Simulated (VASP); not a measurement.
A calculation with VASP 6.6.1 of MgTe (native input, structure from a POSCAR):

File INCAR:

```
PREC = Accurate ; ENCUT = 550
EDIFF = 1E-7 ; ISMEAR = 0
SIGMA = 0.05 ; LREAL = F
LASPH = T ; NELM = 60
ALGO = Fast ; ISIF = 2
LWAVE = F ; LCHARG = T
LELF = T ; LVHAR = T
```

KPOINTS

```
Automatic mesh
0
Gamma
  7 7 4
```

File POSCAR:

```
MgTe
4.52
    1.000000000000      0.000000000000      0.000000000000
   -0.500000000000      0.866025403783      0.000000000000
    0.000000000000      0.000000000000      1.621681415929
Te Mg
2 2
Direct
    0.6666666667      0.3333333333      0.8850000000
    0.3333333333      0.6666666667      0.3850000000
    0.6666666667      0.3333333333      0.5000000000
    0.3333333333      0.6666666667      0.0000000000
```

Potentials or basis: VASP PAW LDA potentials, release 64 (Te_GW, Mg_GW).

Command:

```console
$ cat potpaw_LDA.64/Te_GW/POTCAR potpaw_LDA.64/Mg_GW/POTCAR > POTCAR
$ mpirun -np 1 vasp_std > vasp.out
```

Write the same calculation in another form: ASE script, structure by space group and Wyckoff sites.

As run:

The input run.py:

```python
from ase.calculators.vasp import Vasp
from ase.dft.bandgap import bandgap
from ase.spacegroup import crystal

atoms = crystal(
    ['Te', 'Mg'],
    basis=[[0.6666666667, 0.3333333333, 0.885], [0.6666666667, 0.3333333333, 0.5]],
    spacegroup=186,
    setting=1,
    cellpar=[4.52, 4.52, 7.33, 90.0, 90.0, 120.0],
    primitive_cell=True,
)
calc = Vasp(
    directory='calc',
    xc='lda',
    pp='LDA',
    setups={'base': 'minimal', 'Te': '_GW', 'Mg': '_GW'},
    prec='Accurate',
    encut=550,
    ediff=1e-06,
    ismear=0,
    sigma=0.05,
    lreal=False,
    lasph=True,
    nelm=80,
    algo='Normal',
    isif=2,
    lwave=False,
    lcharg=True,
    lelf=True,
    lvhar=True,
    kpts=[7, 7, 4],
    gamma=True,
)
atoms.calc = calc

print('energy (eV):', atoms.get_potential_energy())
print('free energy (eV):', atoms.get_potential_energy(force_consistent=True))
print('forces (eV/A):')
print(atoms.get_forces())
print('stress (eV/A^3, Voigt):', atoms.get_stress())
print('Fermi level (eV):', calc.get_fermi_level())
gap, top, bottom = bandgap(calc)
print('band gap (eV):', gap, 'from (spin, k, band)', top, 'to', bottom)
```

Potentials or basis: VASP PAW LDA potentials, release 64 (Te_GW, Mg_GW).

Command:

```console
$ python run.py
```

Both were run:

|  | native input, structure from a POSCAR | ASE script, structure by space group and Wyckoff sites |
| --- | --- | --- |
| Pressure | -0.1 GPa | -0.1 GPa |
| Largest force | 0.221 eV/Å | 0.221 eV/Å |
| Band gap on the k mesh | 2.34 eV, direct | 2.34 eV, direct |

Keys that steer only the numerical path or the files written may differ.

Caveat: spin-orbit coupling is left out, which moves the levels of the heavy elements.

Timing: of two timed runs behind this (LDA single point; inputs of 4 atoms), the shorter took 22 s of wall time and the longer 37 s, on one MPI rank of Intel Xeon Platinum 8488C (Sapphire Rapids). The hosts were shared, so the times are rough.
